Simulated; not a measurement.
The system is LuBi2ClO4.

```xyz
8
Lattice="3.8232 0.0000 0.0000 0.0000 3.8232 0.0000 0.0000 0.0000 8.8560" Properties=species:S:1:pos:R:3 pbc="T T T"
Bi    1.9116    1.9116    2.4859
Bi    1.9116    1.9116    6.3701
Lu    0.0000    0.0000    0.0000
Cl    0.0000    0.0000    4.4280
O     0.0000    1.9116    1.3461
O     1.9116    0.0000    1.3461
O     0.0000    1.9116    7.5099
O     1.9116    0.0000    7.5099
```

* Program: an electronic-structure code
* Task: single point
* Functional: PBEsol
* Potentials or basis: built-in PAW
* Cutoff: 420 eV (not typed: the program's choice for these potentials)
* k mesh: 7 × 7 × 3
* Occupations: fermi-dirac, width 0.05 eV
* Spin: no spin polarisation

On this cell: pressure -1.1 GPa; largest force 0.188 eV/Å; band gap on the k mesh 1.28 eV, indirect (least direct gap 1.50 eV).

The same run follows on a disturbed copy (atoms moved at random, drawn with an rms of 0.05 Å):

```
Bi Lu Cl O
1.0
     3.82320    0.00000    0.00000
     0.00000    3.82320    0.00000
     0.00000    0.00000    8.85600
Bi Lu Cl O
2 1 1 4
Direct
  0.50929 0.49448 0.28151
  0.49186 0.49522 0.71766
  0.99268 0.00542 0.99585
  0.99940 0.99026 0.50085
  0.99692 0.49961 0.15043
  0.50525 0.99397 0.15509
  0.01384 0.50545 0.84223
  0.50383 0.01285 0.84359
```

What does the disturbed cell give?

The energy moves by +10.5 meV/atom; pressure -0.8 GPa; largest force 0.845 eV/Å; band gap on the k mesh 1.32 eV, indirect (least direct gap 1.58 eV).

Forces on the atoms (eV/Å):
```
Bi  -0.218  0.037 -0.280
Bi   0.461  0.376 -0.500
Lu   0.236 -0.100  0.357
Cl   0.035  0.074 -0.024
O    0.262 -0.061 -0.141
O   -0.166  0.101 -0.383
O   -0.673  0.069  0.506
O    0.064 -0.496  0.465
```

Stress tensor (GPa, compression positive):
```
-0.49 -0.08 -1.21
-0.08 -0.27 -0.54
-1.21 -0.54 -1.76
```

Caveats: odd divisions of the mesh miss points on the zone boundary, where band edges often lie, so the gap on the mesh can be too wide; spin-orbit coupling is left out, which as a rule narrows the gap of such compounds by several tenths of an eV; the PAW data sets come from PBE, with cores solved anew for the run's functional, which leaves a small shift of forces and pressure.

A k mesh can miss the band edges.

Time and hardware: of two timed runs behind this (PBEsol single point; inputs of 8 atoms), the shorter took 2.8 s of wall time and the longer 15 s, on 4 threads of Arm Neoverse V2. Launch command: `dft run input.yaml --threads 4 --pin off --max-ram 11264MiB --backend cpu --events-out ev --progress --plain --runs-dir out`. The hosts were shared, and the program was a development build.
